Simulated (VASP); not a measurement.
Input of a VASP 6.6.1 run:

Contents of INCAR:

```
PREC = Accurate
ENCUT = 520
EDIFF = 1E-6
ISMEAR = 1
SIGMA = 0.1
LREAL = F
LASPH = T
NELM = 80
ALGO = Conjugate
ISIF = 2
LWAVE = F
LCHARG = F
LNONCOLLINEAR = T
MAGMOM = 0 0 0 0 0 0
LORBIT = 11
LSORBIT = T
GGA_COMPAT = F
LMAXMIX = 4
LDAU = T
LDAUTYPE = 2
LDAUL = 2 2
LDAUU = 4 5
LDAUJ = 0 0
LDAUPRINT = 1
GGA = CA
LOPTICS = T
NBANDS = 49
NEDOS = 2000
CSHIFT = 0.1
```

The input KPOINTS:

```
regular mesh
0
Gamma
  6 6 6
```

The input POSCAR:

```
TaRu
3.187
    1.000000000000      0.000000000000      0.000000000000
    0.000000000000      1.000000000000      0.000000000000
    0.000000000000      0.000000000000      1.000000000000
Ta Ru
1 1
Direct
    0.5000000000      0.5000000000      0.5000000000
    0.0000000000      0.0000000000      0.0000000000
```

Potentials or basis: VASP PAW LDA potentials, release 64 (Ta_pv, Ru_pv).

Command:

```sh
$ cat potpaw_LDA.64/Ta_pv/POTCAR potpaw_LDA.64/Ru_pv/POTCAR > POTCAR
$ mpirun -np 1 vasp_ncl > vasp.out
```

What does it give for the pressure?

-10.1 GPa.

Dielectric function (mean over the directions given):
| energy (eV) | real part | imaginary part |
| --- | --- | --- |
| 0.30 | 60.98 | 35.94 |
| 1.28 | 16.38 | 23.43 |
| 2.33 | 19.04 | 17.04 |
| 3.39 | 6.69 | 16.09 |
| 4.36 | 2.54 | 20.32 |
| 5.42 | -6.97 | 12.83 |
| 6.47 | -6.50 | 7.10 |
| 7.52 | -3.93 | 4.10 |
| 8.50 | -3.44 | 2.83 |
| 9.55 | -2.13 | 3.68 |
| 10.61 | -0.62 | 1.68 |
| 11.66 | -2.13 | 5.35 |
| 12.64 | -0.13 | 1.62 |
| 13.69 | -1.75 | 1.57 |
| 14.75 | -0.53 | 1.14 |
| 15.80 | -0.81 | 0.81 |
| 16.78 | -0.33 | 1.51 |
| 17.83 | -0.24 | 1.96 |
| 18.88 | -1.51 | 1.22 |
| 19.94 | -0.85 | 0.27 |

Caveat: spectra need much finer meshes, so this one isn't converged; independent-particle spectra lack excitons; the U is typed as a test and isn't derived for this compound.

Time and hardware: the VASP run behind this (2 atoms in its input) needed 55 s on one MPI rank of Intel Xeon Platinum 8488C (Sapphire Rapids). The host was shared with other jobs, which can slow a run.
